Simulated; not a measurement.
**Ti3AlC: do energies and stresses tell the same story?**

All numbers below come from DFT PBE, scalar-relativistic, plane waves, PAW.

Cutoff 420 eV; k points 8×8×8 on the computed 5-atom cell (Γ-centred); Gaussian smearing, width 0.10 eV; no spin polarisation.

Relaxed cell: Pm-3m, a = 4.179 Å, b = 4.179 Å, c = 4.179 Å, α = 90.00°, β = 90.00°, γ = 90.00°, 5 atoms in the primitive cell. Whether it is the stable form of this composition wasn't checked.

Energies at zero smearing and pressures from the stress tensor, at volumes with shape and atoms relaxed:
```
V (Å³/atom) E − E(first) (meV/atom) P (GPa)
     12.844                     0.00    25.24
     13.282                   -57.98    17.43
     13.719                   -96.16    10.72
     14.157                  -117.32     4.96
     14.595                  -123.85     0.00
     15.033                  -117.84    -4.26
     15.471                  -101.01    -7.92
     16.055                   -64.35   -12.01
```

Check P = −dE/dV between neighbouring volumes, and get the bulk modulus from the pressures alone.

With 1 eV/Å³ = 160.2 GPa:
```
middle V (Å³/atom)  −ΔE/ΔV (GPa) mean P (GPa)
            13.063        21.215        21.334
            13.501        13.970        14.072
            13.938         7.743         7.838
            14.376         2.391         2.480
            14.814        -2.201        -2.127
            15.252        -6.160        -6.089
            15.763       -10.060        -9.965
```

The two differ by 0.12 GPa at most. The mean of two end pressures misses the average over a step by about ΔV² P″/12, up to 0.10 GPa here; with that taken off 0.03 GPa remains. The stress is the derivative of the free energy, not of the energy at zero smearing, and with free energies 0.00 GPa remains. Around V = 14.595 Å³/atom, the two neighbours give B = −V ΔP/ΔV = 14.595 × 9.21 / 0.876 = 153.6 GPa, against B0 = 152.9 GPa from the Birch–Murnaghan fit of the energies.

Wall times with 5 atoms in the input, where recorded: PBE single point (8 runs), 1.7 to 35 s each on one thread of Intel Xeon 6975P-C (Granite Rapids); PBE cell relaxation, 11 s on 2 threads of Intel Xeon Platinum 8259CL (Skylake/Cascade Lake). Launch command of the longest: `dft run input.yaml --threads 1 --pin off --max-ram 2560MiB --backend cpu --events-out ev --progress --plain --runs-dir out`. Each time covers all that its run computed. The hosts were shared with other jobs. The program was a development build.
